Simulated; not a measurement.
MgSe: how strain makes field gradients

```xyz
4
Lattice="4.2215 0.0000 0.0000 -2.1107 3.6559 0.0000 0.0000 0.0000 6.8167" Properties=species:S:1:pos:R:3 pbc="T T T"
Mg    2.1107    1.2186    3.3969
Mg    0.0000    2.4373    6.8052
Se    2.1107    1.2186    5.9761
Se    0.0000    2.4373    2.5678
```

Atom numbers follow the list: Mg1, Mg2, Se3, Se4.

The cell is the one relaxed in the Materials Project (mp-1018040), not relaxed further here; entries there can be hypothetical.

Theory: DFT, PBE, all-electron PAW with datasets made for the crystal, scalar-relativistic.

Settings: a Γ-centred 7×7×4 k mesh, Fermi–Dirac smearing of 0.01 eV, cutoff 160 eV (chosen by the program for this cell), no spin polarisation.

The strain is applied along the Cartesian axes of the cell as listed (the other components stay zero). Fractional coordinates are held (clamped ions).

The columns are Cartesian components of the electric field gradient at the nuclei, in 10²¹ V/m².

Only quantities that a quadratic follows smoothly over the whole series are listed; rougher ones are left out.

| εzz | Vzz at Mg1 | Vzz at Se3 |
| --- | --- | --- |
| -0.0300 | -0.24 | -1.55 |
| -0.0200 | -0.13 | -1.05 |
| -0.0100 | -0.02 | -0.56 |
| 0.0000 | 0.09 | -0.10 |
| 0.0100 | 0.19 | 0.34 |
| 0.0300 | 0.38 | 1.16 |

Q: Fit the series and give the gradient–strain slopes.

A: Least-squares fits y = p0 + p1 x + p2 x² to the rows give Vzz at Mg1: p1 = 10.4, p2 = -20; Vzz at Se3: p1 = 45.2, p2 = -110. The slopes p1 are in 10²¹ V/m² per unit strain, for clamped ions.

Q: One run, at εzz = 0.0200, is withheld. Predict its row.

A: The fits give 0.29, 0.76; the run gave 0.29, 0.76.

Timing: 7 timed runs behind this (inputs of 4 atoms) took 10 to 24 s of wall time each (median 12 s), on one thread of Arm Neoverse V1. Launch command of the longest: `dft run input.yaml --threads 1 --pin off --max-ram 4096MiB --backend cpu --events-out ev --progress --plain --runs-dir out`. The hosts were shared, and the program was a development build.
